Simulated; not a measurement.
This session for a convergence test of the plane-wave cutoff of FeCo₃, space group Pm-3m with the Python package of the program (0.2.0) holds a mistake.

Notebook, run cell by cell (the value of a cell's last expression is shown):

**Cell 1**
```python
import dft as az
import matplotlib.pyplot as plt
import numpy as np
```

**Cell 2**
```python
K_SPACING = 0.26
FUNCTIONAL = "PBEsol"
```

**Cell 3**
```python
vectors = np.array([
    [3.53570262, 0.0, 0.0],
    [0.0, 3.53570262, 0.0],
    [0.0, 0.0, 3.53570262],
])
structure = (
    az.Lattice.of(vectors)
    .atom("Fe", (0.0, 0.0, 0.0), moment=3.5)
    .atom("Co", (0.5, 0.5, 0.0), moment=-2.5)
    .atom("Co", (0.5, 0.0, 0.5), moment=2.5)
    .atom("Co", (0.0, 0.5, 0.5), moment=-2.5)
)
```

**Cell 4**
```python
base = structure.calculation()
base = base.kpoints(spacing=K_SPACING)
base = base.functional(FUNCTIONAL)
base = base.occupations(az.OccupationsMethod.FERMI_DIRAC)
base = base.spin("collinear")
base = base.forces()
base = base.stress()

rows = []
for value in [250, 300, 350, 400, 450, 500]:
    report = base.basis(value).run(threads=1, backend="cpu").report()
    rows.append((value, report["free_energy_ev"] / len(report["lattice"]["sites"]), report["n_iterations"], sum(report["stress_gpa"][i][i] for i in range(3)) / 3, max(abs(f) for row in report["forces_ev_ang"] for f in row), report["magnetization_mub"], report["n_pw"]))
```
Output:
```text
DeckWarning: basis.ecutwfc = 250 eV is below the records' recommended 420 eV, and the density's cutoff is lower with it unless basis.ecutrho_ratio is high enough to keep the records' density cutoff: compare with a run at a higher cutoff
RunWarning: the starting moments were not kept: 2 of 4 ended reversed and 2 kept their direction, counting a site from 0.1 μB. The largest reversed, site 3 (counted from 0, in the order of the report's site_moments_mub), started with -2.5 μB and closes at +1.6e0 μB in its sphere. The SCF closed on another magnetic arrangement than the starting moments describe; that does not show which of the two is lower. To try another start: change the starting moments (crystal.atoms[].spin, magnetization.per_species, magnetization.initial_magnetization, or on a non-collinear deck that types none of these the spinor_matrix: blocks that start its atoms; where the total moment is fixed, keep their sum and leave initial_magnetization as it is; typed ones take the place of any that the run laid by itself, positive ones on a crystal's lanthanoids without a Hubbard term where scf.initial_density.shell_occupations: [] is typed); see also scf.mixing.spin_hold.
Traceback (most recent call last):
  File "<cell 4>", line 11, in <module>
    report = base.basis(value).run(threads=1, backend="cpu").report()
TypeError: 'dict' object is not callable
```

What is wrong, and how is it mended?

The fault: report is a dict, not a method. Mended:

```diff
--- before
+++ after
@@
 for value in [250, 300, 350, 400, 450, 500]:
-    report = base.basis(value).run(threads=1, backend="cpu").report()
+    report = base.basis(value).run(threads=1, backend="cpu").report
     rows.append((value, report["free_energy_ev"] / len(report["lattice"]["sites"]), report["n_iterations"], sum(report["stress_gpa"][i][i] for i in range(3)) / 3, max(abs(f) for row in report["forces_ev_ang"] for f in row), report["magnetization_mub"], report["n_pw"]))
```

Notebook, run cell by cell (the value of a cell's last expression is shown):

(earlier cells as before)

In [4]:
```python
base = structure.calculation()
base = base.kpoints(spacing=K_SPACING)
base = base.functional(FUNCTIONAL)
base = base.occupations(az.OccupationsMethod.FERMI_DIRAC)
base = base.spin("collinear")
base = base.forces()
base = base.stress()

rows = []
for value in [250, 300, 350, 400, 450, 500]:
    report = base.basis(value).run(threads=1, backend="cpu").report
    rows.append((value, report["free_energy_ev"] / len(report["lattice"]["sites"]), report["n_iterations"], sum(report["stress_gpa"][i][i] for i in range(3)) / 3, max(abs(f) for row in report["forces_ev_ang"] for f in row), report["magnetization_mub"], report["n_pw"]))
```
```text
DeckWarning: basis.ecutwfc = 250 eV is below the records' recommended 420 eV, and the density's cutoff is lower with it unless basis.ecutrho_ratio is high enough to keep the records' density cutoff: compare with a run at a higher cutoff
RunWarning: the starting moments were not kept: 2 of 4 ended reversed and 2 kept their direction, counting a site from 0.1 μB. The largest reversed, site 3 (counted from 0, in the order of the report's site_moments_mub), started with -2.5 μB and closes at +1.6e0 μB in its sphere. The SCF closed on another magnetic [...]
DeckWarning: basis.ecutwfc = 300 eV is below the records' recommended 420 eV, and the density's cutoff is lower with it unless basis.ecutrho_ratio is high enough to keep the records' density cutoff: compare with a run at a higher cutoff
DeckWarning: basis.ecutwfc = 350 eV is below the records' recommended 420 eV, and the density's cutoff is lower with it unless basis.ecutrho_ratio is high enough to keep the records' density cutoff: compare with a run at a higher cutoff
DeckWarning: basis.ecutwfc = 400 eV is below the records' recommended 420 eV, and the density's cutoff is lower with it unless basis.ecutrho_ratio is high enough to keep the records' density cutoff: compare with a run at a higher cutoff
```

In [5]:
```python
print(" cutoff (eV)   F/atom (eV)    iterations       P (GPa)  max component (eV/A)  moment (muB)   plane waves")
for row in rows:
    print(f"{str(row[0]):>12s}  {row[1]:12.5f}  {row[2]:12d}  {row[3]:12.3f}  {row[4]:20.4f}  {row[5]:12.3f}  {row[6]:12d}")
```
```text
 cutoff (eV)   F/atom (eV)    iterations       P (GPa)  max component (eV/A)  moment (muB)   plane waves
         250   -4927.94951            16        14.064                0.0000         7.319           389
         300   -4931.41579            17        -4.717                0.0000         7.119           485
         350   -4931.89307            18        -9.326                0.0000         7.184           691
         400   -4931.93730            18        -9.068                0.0000         7.186           799
         450   -4931.93981            18        -9.061                0.0000         7.187           949
         500   -4931.94096            19        -9.062                0.0000         7.187          1141
```

In [6]:
```python
for row in rows[:-1]:
    shift = 1000 * (row[1] - rows[-1][1])
    print(f"{row[0]}: {shift:+.2f} meV/atom" + ("  (within 2 meV)" if abs(shift) < 2 else ""))
plt.figure(figsize=(4.5, 3))
plt.plot([str(row[0]) for row in rows], [1000 * (row[1] - rows[-1][1]) for row in rows], "o-")
plt.xlabel("cutoff (eV)")
plt.ylabel("F - F(last) (meV/atom)")
plt.tight_layout()
plt.savefig("ecut.png", dpi=100)
```
```text
250: +3991.44 meV/atom
300: +525.17 meV/atom
350: +47.89 meV/atom
400: +3.66 meV/atom
450: +1.15 meV/atom  (within 2 meV)
```

The SCF didn't keep the moments it started from (some shrank, vanished or turned); what is printed is the state reached. The mesh is modest for a metal, so energies can be off by several to tens of meV an atom and pressures by half a GPa or more; differences at equal mesh fare better. The overall sign of a collinear moment is arbitrary, and semilocal functionals can give small moments to compounds that are paramagnetic. Forces vanish by symmetry here and test nothing. Pressure is positive in compression. The structure comes from a database of computed cells and needn't be a stable or known phase. Warnings are shown shortened and without file and line. Shifts are counted from the last row, which is itself no proven limit. It ran for 2 min on 1 thread of Arm Neoverse V2, on a shared host, peak memory 0.65 GiB.
